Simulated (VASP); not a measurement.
Wanted: the native input for a VASP 6.6.1 run.

```
Task                   : single point
Functional             : PBE
Potentials or basis    : VASP PAW PBE potentials, release 64 (Sb_d_GW, Mg_GW)
Cutoff                 : 500 eV
k mesh                 : 4 × 4 × 3
Occupations            : gaussian, width 0.02 eV
Spin                   : no spin polarisation
Further INCAR settings : ALGO = Normal; EDIFF = 1e-06; NBANDS = 16
```

The structure of MgSb lies in POSCAR:

```
MgSb
1.0
    3.6963710873      0.0000000000      0.0000000000
   -1.8481855437      3.2011512635      0.0000000000
    0.0000000000      0.0000000000      4.3380520000
Sb Mg
1 1
Direct
    0.6666666667      0.3333333333      0.5000000000
    0.0000000000      0.0000000000      0.0000000000
```

The cell comes from a database or a generator and needn't be the stable form of this composition.

One way to write it, as run:

INCAR

```
  PREC = Accurate
  ENCUT = 500
  EDIFF = 1E-6
  ISMEAR = 0
  SIGMA = 0.02
  LREAL = False
  LASPH = True
  NELM = 100
  ALGO = Normal
  ISIF = 2
  LWAVE = False
  LCHARG = False
  GGA = PE
  NBANDS = 16
```

KPOINTS

```
Automatic mesh
0
Gamma
  4 4 3
```

Potentials or basis: VASP PAW PBE potentials, release 64 (Sb_d_GW, Mg_GW).

Run with:

```console
$ cat potpaw_PBE.64/Sb_d_GW/POTCAR potpaw_PBE.64/Mg_GW/POTCAR > POTCAR
$ mpirun -np 1 vasp_std > vasp.out
```

Results of the run:

```yaml
Pressure: -0.9 GPa
Band_gap_on_the_k_mesh: none (metal or under the smearing width)
```

Caveat: the k mesh is coarse (spacing up to 0.49 Å⁻¹), so the values aren't converged.

It took 14 s on 1 thread of Intel(R) Xeon(R) Platinum 8488C (Sapphire Rapids), on a shared host, peak memory 0.17 GiB.
